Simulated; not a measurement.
**WS2: a single-point run**

Wanted: a converged single-point run for WS2, and a check of what comes out. The structure is shown as the input types it.

Computed with an electronic-structure code (density functional or hybrid calculation with the settings of its input, plane waves (as first typed), unless a step's input says otherwise).

3 further runs of the same task are left out: 3 that didn't finish.

## 1. The starting structure

The structure is trigonal, space group R3m (No. 160). The conventional cell has a = 3.172 Å, b = 3.172 Å, c = 18.712 Å, α = 90.00°, β = 90.00°, γ = 120.00°. W (site symmetry 3m) is surrounded by 6 S at 2.41 Å. S (site symmetry 3m) has 3 W at 2.41 Å as nearest neighbours.

Coordinates:

```xyz
3
Lattice="1.5859 0.9156 6.2375 -1.5859 0.9156 6.2375 0.0000 -1.8312 6.2375" Properties=species:S:1:pos:R:3 pbc="T T T"
W     0.0000    0.0000    0.0125
S     0.0000    0.0000    4.6885
S     0.0000    0.0000    7.8120
```

## 2. Input and run

input.yaml

```yaml
crystal:
  lattice:
    - [1.585886709, 0.9156121184, 6.2374759783]
    - [-1.585886709, 0.9156121184, 6.2374759783]
    - [0.0, -1.8312242367, 6.2374759783]
  atoms:
    - { symbol: W, position: [0.0006662242, 0.0006662242, 0.0006662242] }
    - { symbol: S, position: [0.2505579538, 0.2505579538, 0.2505579538] }
    - { symbol: S, position: [0.4174758221, 0.4174758221, 0.4174758221] }
kpoints:
  mp_grid: { grid: [6, 6, 6] }
hamiltonian:
  xc: pbe
scf:
  occupations: { method: cold, width: 1.5 }
  n_extra_bands: 4
output:
  forces: true
  stress: true
  eigenvalues: true
```

On the command line:

```sh
dft run input.yaml --threads 4 --pin off --max-ram 3686MiB --backend cpu --events-out ev --progress --plain --runs-dir out
```

Q: Will this input give a usable result? If not, why, and what should change?

The run converged and reported no error. That alone doesn't make the input a sound one.

Look at the input: scf.occupations.method is cold; scf.occupations.width is 1.5. A smearing this wide moves electrons out of filled levels into empty ones.

Run again and compare: delete scf.occupations.width (the default then holds) and set scf.occupations.method to fixed.

Run times: of two timed runs behind this (inputs of 3 atoms), the shorter took 0.82 s of wall time and the longer 1.1 s, on 4 threads (processor not recorded). For example: PBE single point, 0.82 s. The program was a development build.
